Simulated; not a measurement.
# ThSi2 (P6/mmm): relaxation of cell and atoms with r2SCAN

Aim: the relaxation of cell and atoms of ThSi2 with r2SCAN.

All numbers are computed with an electronic-structure code; they aren't measurements. Logs are shortened: lines on timing, memory, paths and dates and some standing lists are left out, and cuts for length are marked.

## Step 1: The structure

It takes space group P6/mmm (No. 191, hexagonal). The conventional cell has a = 3.985 Å, b = 3.985 Å, c = 4.220 Å, α = 90.00°, β = 90.00°, γ = 120.00°. Th (site symmetry 6/mmm) has 12 Si at 3.12 Å as nearest neighbours. Around Si (site symmetry -6m2) lie 3 Si at 2.30 Å.

## Step 2: Relaxation of cell and atoms, r2SCAN

File input.yaml:

```yaml
crystal:
  lattice:
    - [3.985, 0.0, 0.0]
    - [-1.9925, 3.4511112341, 0.0]
    - [0.0, 0.0, 4.22]
  atoms:
    - { symbol: Th, position: [0.0, 0.0, 0.0] }
    - { symbol: Si, position: [0.6666666667, 0.3333333333, 0.5] }
    - { symbol: Si, position: [0.3333333333, 0.6666666667, 0.5] }
hamiltonian:
  xc: r2scan
  pseudopotentials: { kind: paw }
kpoints:
  mp_grid: { grid: [8, 8, 6] }
scf:
  occupations: { method: fermi_dirac, width: 0.05 }
output:
  forces: true
  stress: true
  eigenvalues: true
relax:
  f_tol: 0.01
  max_steps: 40
  cell: { stress_tol: 0.05 }
```

Potentials or basis: built-in PAW.

On the command line:

```sh
$ dft run input.yaml --threads 2 --pin off --max-ram 5632MiB --backend cpu --events-out ev --progress --plain --runs-dir out
```

Standard output:

```text
Warning: RAYON_NUM_THREADS=2 ignored (pool sized by the plan → 2); use --threads N
Engine: dft, x86_64-unknown-linux-gnu
Pseudopotentials: kind: paw
Pseudopotential: Th, paw, valence charge 12, recommended cutoff 500 eV (meta_gga), Th.paw
Pseudopotential: Si, paw, valence charge 4, recommended cutoff 500 eV (meta_gga), Si.paw
Functional definition: r2SCAN
  parameter k0 = 0.174
  parameter k1 = 0.065
  parameter a1 = 4.9479
  exchange = r2scan_x(k0 = k0, k1 = k1, a1 = a1)
  correlation = r2scan_c
Crystal: 3 atoms, lattice volume = 58.036 Å³
Basis set: ecut = 500 eV, 1461 PW (Γ), exchange–correlation on 120×120×128 points (64 copies of the dense FFT grid, shifted against one another)
Bands: 14, of which v1, the nominal top of the filled ones, is band 10 counted from 1 (9 counted from 0)
Symmetry: 24 space group operations
Space group: P6/mmm (ITA 191), of the structure as read, at distance tolerance 3.9e-5 Å
k-points: 40 of 384
Non-local potential: Th, projectors of the file, l = 0: 3, l = 1: 2, l = 2: 2, l = 3: 3
Non-local potential: Si, projectors of the file, l = 0: 2, l = 1: 2, l = 2: 2
PAW form: soft (Blöchl's): semilocal exchange-correlation on the pseudo side does not see the compensation charge
PAW frozen core: Th, regenerated for the run's functional (the file was generated under x = pbe(κ = 0.804, μ = 0.2195149727645171), c = pbe(β = 0.06672455060314922))
PAW frozen core: Si, regenerated for the run's functional (the file was generated under x = pbe(κ = 0.804, μ = 0.2195149727645171), c = pbe(β = 0.06672455060314922))
PAW one-centre angular grid: Th, 974 points (default); XC on 160 Gauss nodes
PAW one-centre angular grid: Si, 302 points (default); XC on 160 Gauss nodes
Initial density: superposition of atomic densities (neutral atoms: chi_scale 0, normalization atom), corrected by the library's trained network
Initial wavefunctions: pseudopotential atomic-orbital guess
Functional: x = r2scan, c = r2scan; τ floored in thin density (d = 2e-4 eV/Å³)
SCF iter   1: F=—  HF=-14524.421517 eV  |F-HF|=—  |Δ(HF+E_count)|=         —  Δρ=7.41e-3  dr2=4.90e-2  dr2_τ=2.55e-2  ethr=1.77e-3  ⟨swp⟩=5.6  Hψ=3354  notcnv=0
preconditioner: auto → none  [metal: Δε(μ)=0.051 eV  Ē_g=11.172 eV  σ=0.050 eV  W_gap=0.24  n_scr=8 (ndim 8)  ℏωp=20.7 eV  f_vac=0.000  D(μ)=1.38/eV (n_scr^D=8)  sad-step TF]
SCF iter   2: F=—  HF=-14524.497495 eV  |F-HF|=—  |Δ(HF+E_count)|=   7.60e-2  Δρ=4.24e-3  dr2=1.63e-2  dr2_τ=4.42e-4  ethr=2.45e-4  ⟨swp⟩=7.4  Hψ=5947  notcnv=0  defer=11
automatic band count: the SCF goes on with 18 bands, as 14 were too few: the levels above may hold too much charge
SCF iter   3: F=—  HF=-14524.497177 eV  |F-HF|=—  |Δ(HF+E_count)|=   3.17e-4  Δρ=1.35e-3  dr2=3.46e-3  dr2_τ=5.72e-5  ethr=8.13e-5  ⟨swp⟩=2.2  Hψ=1662  notcnv=0  defer=59
SCF iter   4: F=—  HF=-14524.496497 eV  |F-HF|=—  |Δ(HF+E_count)|=   6.81e-4  Δρ=4.13e-4  dr2=1.99e-4  dr2_τ=7.16e-6  ethr=1.73e-5  ⟨swp⟩=2.0  Hψ=1083  notcnv=0  defer=59
SCF iter   5: F=—  HF=-14524.496511 eV  |F-HF|=—  |Δ(HF+E_count)|=   1.48e-5  Δρ=1.22e-4  dr2=7.62e-6  dr2_τ=2.25e-7  ethr=9.93e-7  ⟨swp⟩=2.5  Hψ=1007  notcnv=0  defer=59
SCF iter   6: F=—  HF=-14524.496525 eV  |F-HF|=—  |Δ(HF+E_count)|=   1.41e-5  Δρ=4.79e-5  dr2=2.32e-6  dr2_τ=4.27e-8  ethr=3.81e-8  ⟨swp⟩=2.0  Hψ=1032  notcnv=0  defer=59
SCF iter   7: F=—  HF=-14524.496526 eV  |F-HF|=—  |Δ(HF+E_count)|=   3.74e-7  Δρ=1.38e-5  dr2=2.44e-7  dr2_τ=1.64e-9  ethr=1.16e-8  ⟨swp⟩=2.8  Hψ=1017  notcnv=0  defer=59
SCF iter   8: F=-14524.496526 eV  HF=-14524.496526 eV  |F-HF|=2.87e-10  |Δ(HF+E_count)|=   2.90e-8  Δρ=1.01e-6  dr2=5.75e-10  dr2_τ=3.31e-11  ethr=5.00e-10  ⟨swp⟩=9.3  Hψ=3510  notcnv=0
SCF 1 converged in 8 iterations: F = -14524.496526 eV  dr2 = 5.75e-10
relax step   1: F+E_penalty+E_count = -14524.49652575 eV  Δ(F+E_penalty+E_count) = +0.000e0 eV  max|allowed force component| = 3.701e-17 eV/Å  Δτ_max = 0.0000 Å  P = +6.803 GPa  Ω = 58.036 Å³  (8 SCF iters, dr2 threshold 1.00e-7 eV, accepted)
Crystal: 3 atoms, lattice volume = 62.026 Å³
Basis set: ecut = 500 eV, 1545 PW (Γ), exchange–correlation on 120×120×128 points (64 copies of the dense FFT grid, shifted against one another)
Bands: 18, of which v1, the nominal top of the filled ones, is band 10 counted from 1 (9 counted from 0)
Initial density: handed on by an earlier stage of this run
Initial wavefunctions: those handed on with the density
[... 24 lines left out ...]
Crystal: 3 atoms, lattice volume = 61.228 Å³
iter 1 solved again at ethr=6.01e-8 eV; its pass at ethr=3.10e-3 eV (dr2=1.20e-5 eV) is discarded
SCF iter   1: F=—  HF=-14524.589662 eV  |F-HF|=—  |Δ(HF+E_count)|=         —  Δρ=1.06e-4  dr2=1.20e-5  dr2_τ=4.84e-6  ethr=6.01e-8  ⟨swp⟩=2.2  Hψ=4218  notcnv=0
preconditioner: auto → none  [metal: Δε(μ)=0.066 eV  Ē_g=11.654 eV  σ=0.050 eV  W_gap=0.32  n_scr=8 (ndim 8)  ℏωp=20.1 eV  f_vac=0.000  D(μ)=1.35/eV (n_scr^D=8)]
SCF iter   2: F=—  HF=-14524.589679 eV  |F-HF|=—  |Δ(HF+E_count)|=   1.66e-5  Δρ=3.20e-5  dr2=4.73e-7  dr2_τ=6.03e-8  ethr=6.01e-8  ⟨swp⟩=2.0  Hψ=1078  notcnv=0
SCF iter   3: F=—  HF=-14524.589679 eV  |F-HF|=—  |Δ(HF+E_count)|=   8.27e-8  Δρ=1.60e-5  dr2=1.22e-7  dr2_τ=1.02e-8  ethr=4.95e-10  ⟨swp⟩=6.4  Hψ=3342  notcnv=0
SCF iter   4: F=-14524.589679 eV  HF=-14524.589679 eV  |F-HF|=1.03e-8  |Δ(HF+E_count)|=   2.50e-8  Δρ=7.25e-6  dr2=3.74e-8  dr2_τ=9.96e-10  ethr=4.95e-10  ⟨swp⟩=5.8  Hψ=2966  notcnv=0
SCF 4 converged in 4 iterations: F = -14524.589679 eV  dr2 = 3.74e-8
relax step   4: F+E_penalty+E_count = -14524.58967908 eV  Δ(F+E_penalty+E_count) = -4.218e-5 eV  max|allowed force component| = 2.591e-16 eV/Å  Δτ_max = 0.0000 Å  P = -0.008 GPa  Ω = 61.228 Å³  energy of the carried Pulay correction = -6.237e-4 eV  (4 SCF iters, dr2 threshold 9.90e-8 eV, accepted)
Basis set: ecut = 500 eV, 1533 PW (Γ), exchange–correlation on 128×128×128 points (64 copies of the dense FFT grid, shifted against one another)
Initial wavefunctions: pseudopotential atomic-orbital guess (no wavefunctions were taken with the density)
iter 1 solved again at ethr=3.41e-7 eV; its pass at ethr=3.10e-3 eV (dr2=6.83e-5 eV) is discarded
SCF iter   1: F=—  HF=-14524.590342 eV  |F-HF|=—  |Δ(HF+E_count)|=         —  Δρ=7.14e-5  dr2=3.13e-7  dr2_τ=1.75e-6  ethr=3.41e-7  ⟨swp⟩=3.1  Hψ=5875  notcnv=0
preconditioner: auto → none  [metal: Δε(μ)=0.066 eV  Ē_g=11.654 eV  σ=0.050 eV  W_gap=0.32  n_scr=8 (ndim 8)  ℏωp=20.1 eV  f_vac=0.000  D(μ)=1.36/eV (n_scr^D=8)]
SCF iter   2: F=—  HF=-14524.590345 eV  |F-HF|=—  |Δ(HF+E_count)|=   2.95e-6  Δρ=3.60e-5  dr2=7.84e-8  dr2_τ=2.43e-7  ethr=1.56e-9  ⟨swp⟩=2.0  Hψ=1127  notcnv=0
SCF iter   3: F=—  HF=-14524.590346 eV  |F-HF|=—  |Δ(HF+E_count)|=   5.37e-7  Δρ=8.64e-6  dr2=7.40e-8  dr2_τ=8.36e-9  ethr=3.92e-10  ⟨swp⟩=2.0  Hψ=1133  notcnv=0
SCF iter   4: F=—  HF=-14524.590346 eV  |F-HF|=—  |Δ(HF+E_count)|=  3.06e-10  Δρ=1.21e-6  dr2=3.35e-10  dr2_τ=1.52e-10  ethr=3.70e-10  ⟨swp⟩=2.3  Hψ=1002  notcnv=0
SCF iter   5: F=—  HF=-14524.590346 eV  |F-HF|=—  |Δ(HF+E_count)|=   2.08e-9  Δρ=3.46e-7  dr2=3.68e-11  dr2_τ=7.84e-12  ethr=1.67e-12  ⟨swp⟩=2.0  Hψ=1132  notcnv=0
SCF iter   6: F=-14524.590346 eV  HF=-14524.590346 eV  |F-HF|=1.82e-12  |Δ(HF+E_count)|=  1.22e-10  Δρ=4.46e-8  dr2=1.56e-12  dr2_τ=2.42e-13  ethr=1.00e-12  ⟨swp⟩=6.7  Hψ=2934  notcnv=0
SCF 5 converged in 6 iterations: F = -14524.590346 eV  dr2 = 1.56e-12
relax step   5: F+E_penalty+E_count = -14524.59034591 eV  Δ(F+E_penalty+E_count) = -6.668e-4 eV  max|allowed force component| = 2.405e-16 eV/Å  Δτ_max = 0.0000 Å  P = -0.006 GPa  Ω = 61.228 Å³  stress off target by 1.28e-2 GPa  SCF on the basis re-selected at this cell (its energy is not comparable with the rows above)  (6 SCF iters)
basis re-selected at this cell: Δ(F+E_penalty+E_count) = -6.668e-4 eV, ΔP = +0.002 GPa vs the last step (what re-selecting the basis moved, of the pressure what is left beyond the Pulay correction that the steps carried, after the strain that the cell walked since its last selection, with what the two solves' SCF thresholds leave and, on support functions, any second-order correction that the steps lacked; it is no measure of the basis error at this ecutwfc). The dense FFT grid was sized anew with the basis: this SCF ran on 32×32×32 points, the steps before it on 30×30×32, so part of this shift can come from that change (see relax.cell in the input reference). This SCF's stress stands 1.28e-2 GPa from its target on what of the cell is left free (relax.cell.stress_tol is 5.00e-2 GPa) and its largest allowed force component is 2.41e-16 eV/Å (relax.f_tol is 1.00e-2 eV/Å): within both
SCF converged after 6 iterations
Free energy (F): -14524.590346 eV
Harris-Foulkes:  -14524.590346 eV  (|F-HF|=1.82e-12)
Internal energy: -14524.579170 eV  (E = F + TS)
E sigma→0 (E₀):  -14524.584758 eV
Entropy (-TS):   -0.011176 eV (-3.725 meV/atom)
Fermi energy:    13.263564 eV
--- Per-component energies (eV) ---
  E_band       = 18.383891
  E_kinetic    = 309.855294
  E_local      = -353.548346  (includes V_loc(G=0)·N_el)
  E_nonlocal   = 206.338986
  E_hartree    = 93.797345
  E_xc         = -477.689266
  E_vxc        = -297.772507  (∫ρ·V_xc dr)
  E_paw        = -13114.492301  (= ΣΔE_a)
  E_vpaw       = -47.946028  (= ΣTr[D̂ρ^β])
  E_aug_tail   = 0.000008  (compensation charges beyond the density's cutoff)
  E_vtau       = 13.861812  (kinetic-family band-sum trace: ∫τ·v_τ [+ j·A + Jᵃ·Aᵃ] dr)
  E_ewald      = -1188.835825
  E_core_change = -0.005067  (= ΣΔE_core)
  E_smearing   = -0.011176  (= −TS)
  E_closure    = 0.000000  (closes the sum)
  Σ components = -14524.590346   (vs F -14524.590346, Δ=0.00e0)
--- Forces (eV/Å), atoms counted from 1 ---
  atom   1  Th    -0.00000000     0.00000000     0.00000000
  atom   2  Si    -0.00000000    -0.00000000     0.00000000
  atom   3  Si    -0.00000000     0.00000000    -0.00000000
  max |Σ_I F_I| component: 7.40e-17 eV/Å
--- Stress (GPa, compression-positive) ---
       -0.002278      -0.000000       0.000000
       -0.000000      -0.002278       0.000000
        0.000000       0.000000      -0.012755
  P = ⅓ Tr σ = -0.0058 GPa (-0.058 kbar)
--- Band table (eV; the first three rows and the last of 40) ---
  k-point 0: bands = ["-27.2679", "-4.8799", "-4.6696", "-4.6696", "0.8177", "9.5938", "9.5938", "10.9683", "11.1894", "11.3815", "13.6529", "13.6529", "15.2399", "15.2399", "16.2954", "16.2954", "16.5516", "16.8043"]
  k-point 1: bands = ["-27.2640", "-5.0933", "-4.6552", "-4.6552", "1.2571", "9.4990", "9.7225", "9.7225", "11.5930", "12.4120", "13.0473", "13.0473", "14.8679", "14.8679", "15.9883", "16.2672", "16.2672", "16.5536"]
  k-point 2: bands = ["-27.2563", "-5.4645", "-4.6261", "-4.6261", "2.2012", "7.9074", "10.0301", "10.0301", "12.2059", "12.2059", "12.2103", "13.8819", "14.0672", "14.0672", "14.6055", "16.2584", "16.2584", "16.5576"]
  k-point 39: bands = ["-27.2188", "-5.2206", "-5.1660", "-4.9831", "3.3340", "4.2903", "8.9531", "10.4561", "10.9465", "14.1916", "14.5473", "15.1573", "15.5687", "15.8473", "15.9657", "16.2157", "17.1570", "17.4089"]
--- Relaxed structure (4 steps of the walk, 4 accepted, 1 SCFs on fresh bases) ---
  F+E_penalty+E_count = -14524.59034591 eV   max|allowed force component| = 2.405e-16 eV/Å   (the final SCF, on the basis selected at the relaxed cell)
  cell:  # Å, volume = 61.2280 Å³
    - [4.115139673715433, -2.1144509916000142e-33, 1.0572254958000071e-33]
    - [-2.0575698368577164, 3.563815497558771, -5.2861274790000355e-34]
    - [1.1195712904049538e-33, 0.0, 4.174938926935221]
  atoms:
    - { symbol: Th, position: [-1.1316739766868554e-35, -9.378522012501153e-35, 0.0] }
    - { symbol: Si, position: [0.6666666666666665, 0.3333333333333333, 0.5] }
    - { symbol: Si, position: [0.3333333333333333, 0.6666666666666666, 0.5] }
```

It took 20 s on 2 threads of Intel Xeon Platinum 8259CL at 2.50GHz (Skylake/Cascade Lake), shared host; peak memory 0.6 GiB.

Results:

```yaml
Free_energy: -14524.5903 eV
Relaxed_volume: 20.41 Å³/atom
Relaxed_cell: a = 4.115 Å, b = 4.115 Å, c = 4.175 Å, α = 90.00°, β = 90.00°, γ = 120.00°
Space_group_after_relaxing_to_0.05_Å: P6/mmm (No. 191)
Energy_gained_by_relaxing: 31.3 meV/atom
Ionic_steps: 5
Pressure_after_relaxing: 0.0 GPa
Band_gap_on_the_k_mesh: none (metal or under the smearing width)
```

Step by step:
| step | energy change (eV) | largest force (eV/Å) | volume (Å³) |
| --- | --- | --- | --- |
| 1 | 0.0000 | 0.0000 | 58.04 |
| 2 | -0.0603 | 0.0000 | 62.03 |
| 3 | -0.0931 | 0.0000 | 61.20 |
| 4 | -0.0932 | 0.0000 | 61.23 |
| 5 | -0.0938 | 0.0000 | 61.23 |

Final structure:
```cif
data_structure
_symmetry_space_group_name_H-M 'P 1'
_symmetry_Int_Tables_number 1
_cell_length_a 4.1151
_cell_length_b 4.1151
_cell_length_c 4.1749
_cell_angle_alpha 90.000
_cell_angle_beta 90.000
_cell_angle_gamma 120.000
_cell_volume 61.23
loop_
_atom_site_label
_atom_site_type_symbol
_atom_site_fract_x
_atom_site_fract_y
_atom_site_fract_z
_atom_site_occupancy
Th1 Th 0.00000 0.00000 0.00000 1
Si1 Si 0.66667 0.33333 0.50000 1
Si2 Si 0.33333 0.66667 0.50000 1
```

Levels at points of the mesh, in eV from the Fermi level:
```tsv
k point	band 6	band 7	band 8	band 9	band 10	band 11	band 12	band 13	band 14	band 15
(0.00, 0.00, 0.00)	-3.67	-3.67	-2.30	-2.07	-1.88	0.39	0.39	1.98	1.98	3.03
(0.00, 0.00, -0.50)	-6.13	-3.04	-3.04	-1.39	-1.39	-0.29	0.28	0.38	0.38	1.63
(0.00, -0.50, 0.00)	-9.06	-3.83	-3.31	-3.07	-0.36	1.49	1.50	2.14	2.71	2.83
(0.00, -0.50, -0.50)	-7.62	-4.94	-3.81	-1.97	-0.23	2.15	2.40	2.54	2.63	2.88
```

Caveat: the magnetic or orbital state may not be the lowest; the plane-wave basis is chosen anew once the cell has moved, so the energies of steps on either side of that aren't comparable; spin-orbit coupling is left out, which moves the levels of the heavy elements; the PAW data sets come from PBE, with cores solved anew for the run's functional, which leaves a small shift of forces and pressure. Zero-point motion and thermal expansion aren't in these numbers.
